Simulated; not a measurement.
**MgTe: vacancy migration on the Mg sublattice**

The calculation used an electronic-structure code, DFT PBEsol, scalar-relativistic, plane waves, PAW. Settings: plane waves to 420 eV, k-mesh 4×4×4 (Γ-centred), Gaussian smearing 0.05 eV. No spin polarisation.

The perfect supercell:

```
Mg Te
1.0
     0.00000    5.90586   -5.90586
     5.90586    5.90586    0.00000
     5.90586    0.00000   -5.90586
Mg Te
8 8
Direct
  0.00000 0.00000 0.00000
  0.00000 0.50000 0.00000
  0.50000 0.00000 0.00000
  0.50000 0.50000 0.00000
  0.00000 0.00000 0.50000
  0.00000 0.50000 0.50000
  0.50000 0.00000 0.50000
  0.50000 0.50000 0.50000
  0.25000 0.75000 0.25000
  0.25000 0.25000 0.25000
  0.75000 0.75000 0.25000
  0.75000 0.25000 0.25000
  0.25000 0.75000 0.75000
  0.25000 0.25000 0.75000
  0.75000 0.75000 0.75000
  0.75000 0.25000 0.75000
```

Atom 1 (Mg) is removed, leaving a vacancy without charge, and atom 2 jumps 4.18 Å into it. The vacancy and the half-way point are each relaxed at fixed cell, keeping their symmetry. The supercell is small, and one in 8 of its Mg atoms is missing. It repeats after two jumps, so the jumping atom has a vacancy on both sides, which can shift the barrier from that beside a lone vacancy. The vacancy cell reads metallic on the mesh, and any unpaired electron is treated without spin.

Task: How high does the half-way point lie?

Result: 0.91 eV above the relaxed vacancy, with the jumping atom 0.00 Å off the straight line, where the cell's symmetry pins it, so a bent path, which could be lower, wasn't tried. This is the barrier if that point is a first-order saddle, which wasn't checked.

Cost: 2 runs of about 7.8 core-minutes in all, on Arm Neoverse V2 (shared hosts).